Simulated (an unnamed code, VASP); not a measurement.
**MgTe in VASP and in the unnamed code**

```xyz
4
Lattice="4.2143 0.0000 0.0000 -2.1071 3.6497 0.0000 0.0000 0.0000 6.8621" Properties=species:S:1:pos:R:3 pbc="T T T"
Te    2.1071    1.2166    5.1466
Te    0.0000    2.4331    1.7155
Mg    0.0000    0.0000    0.0000
Mg    0.0000    0.0000    3.4311
```

The cell comes from a database or a generator and needn't be the stable form of this composition.

Alike in both runs: task single point; functional PBE; k mesh 7 × 7 × 4; occupations fermi-dirac, width 0.05 eV; no spin polarisation.

|  | VASP | unnamed code |
| --- | --- | --- |
| version | VASP 6.6.1 | unnamed code |
| potentials or method | VASP PAW PBE potentials, release 64 (Te, Mg) | unnamed-code PAW |
| plane-wave cutoff (eV) | 520 | 420 |
| valence electrons in the cell | 16 | 52 |

VASP gave:

- gap on the k mesh at the Fermi level (eV): 1.04
- least direct gap on the mesh (eV): 1.85
- pressure (GPa): 0.5
- largest component of the traceless stress (GPa): 0.09

Task: Estimate the unnamed code's values.

Result: gap on the k mesh at the Fermi level (eV): 1.07; least direct gap on the mesh (eV): 1.87; pressure (GPa): 0.5; largest component of the traceless stress (GPa): 0.06.

The functional is the same, so the differences come from potentials, cutoffs and numerics. The two sets of potentials don't hold the same shells in valence.

Caveats: spin-orbit coupling is left out, which moves the levels of the heavy elements; an odd mesh through Γ misses points on the zone boundary, where band edges often lie (VASP); odd divisions of the mesh miss points on the zone boundary, where band edges often lie, so the gap on the mesh can be too wide (unnamed code). Expect the measured gap to be larger: semilocal functionals such as PBE lack the derivative discontinuity.

How long it took:

|  | VASP | unnamed code |
| --- | --- | --- |
| wall time | not given | 1.6 s |
| run on | 1 core | 2 threads |
| processor | Intel Xeon Platinum 8488C (Sapphire Rapids) | AMD EPYC 7B13 (Zen 3) |
| launch command | `mpirun -np 1 vasp_std > vasp.out` | `dft run input.yaml --threads 2 --pin off --max-ram 5120MiB --backend cpu --events-out ev --progress --plain --runs-dir out` |

Each run was timed once on a shared host, so it is rough. A run may also have computed things that aren't shown. The unnamed code was a development build.
